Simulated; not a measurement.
## Density of states of NiO$_{2}$

```
CELL_PARAMETERS angstrom
2.43770 -1.40705 0.00000
2.43770 1.40705 0.00000
-1.60732 0.00000 4.52531
ATOMIC_POSITIONS crystal
Ni 0.00000 0.00000 0.00000
O 0.73800 0.73800 0.23100
O 0.26200 0.26200 0.76900
```

The cell comes from COD entry 1522025, which wasn't checked; take it as a given geometry.

Semilocal functionals without U often leave such compounds metallic or with too small a gap, and the real magnetic order may differ.

Method: DFT, PBE, all-electron LAPW, scalar-relativistic.

The runs use a Γ-centred 14×14×7 k mesh, Fermi–Dirac smearing of 0.08 eV, basis error target 1 meV/atom, spin-polarised from start moments Ni1 1.5 μB (the moments died away, and the run ended non-magnetic).

States per eV and cell, averaged over 0.4 eV, from -6.1 to 2.1 eV, with energies (bin centres) from the valence-band top; empty bins are left out. The partial columns, the largest 4 alone, are projections on Löwdin-orthogonalised atomic shells (those that the program's projection atoms carry: the occupied ones and, for some elements, an empty d or f shell; other empty shells have no column), summed over atoms of an element. Weights on diffuse s and p shells depend on that basis and aren't pure angular character.

| E (eV) | total | O 2p | Ni 3d | O 2s | Ni 4s |
| --- | --- | --- | --- | --- | --- |
| -6.0 | 0.29 | 0.19 | 0.07 | 0.00 | 0.03 |
| -5.6 | 1.20 | 0.77 | 0.31 | 0.02 | 0.09 |
| -5.2 | 2.83 | 1.77 | 0.90 | 0.05 | 0.09 |
| -4.8 | 3.54 | 2.22 | 1.17 | 0.05 | 0.06 |
| -4.4 | 3.74 | 2.04 | 1.52 | 0.08 | 0.06 |
| -4.0 | 3.58 | 2.01 | 1.42 | 0.06 | 0.07 |
| -3.6 | 2.51 | 1.46 | 0.94 | 0.06 | 0.02 |
| -3.2 | 3.27 | 1.73 | 1.40 | 0.09 | 0.02 |
| -2.8 | 1.72 | 0.93 | 0.73 | 0.02 | 0.01 |
| -2.4 | 2.42 | 1.40 | 0.98 | 0.02 | 0.01 |
| -2.0 | 1.90 | 1.17 | 0.69 | 0.02 | 0.00 |
| -1.6 | 1.88 | 1.07 | 0.77 | 0.03 | 0.01 |
| -1.2 | 6.70 | 2.09 | 4.44 | 0.07 | 0.07 |
| -0.8 | 3.98 | 1.75 | 2.18 | 0.02 | 0.02 |
| -0.4 | 4.54 | 2.24 | 2.25 | 0.01 | 0.01 |
| 0.0 | 0.90 | 0.49 | 0.40 | 0.01 | 0.00 |
| 0.8 | 0.08 | 0.03 | 0.04 | 0.00 | 0.00 |
| 1.2 | 2.75 | 1.35 | 1.33 | 0.05 | 0.00 |
| 1.6 | 5.36 | 2.92 | 2.36 | 0.05 | 0.00 |
| 2.0 | 1.81 | 1.05 | 0.75 | 0.00 | 0.00 |

Where is the centre of the filled Ni 3d states between -14 eV and the top of the filled states?

-2.43 eV from the valence-band top.

The run behind this (3 atoms in its input) needed 5.8 min of wall time on one thread (processor not recorded). The program was a development build.
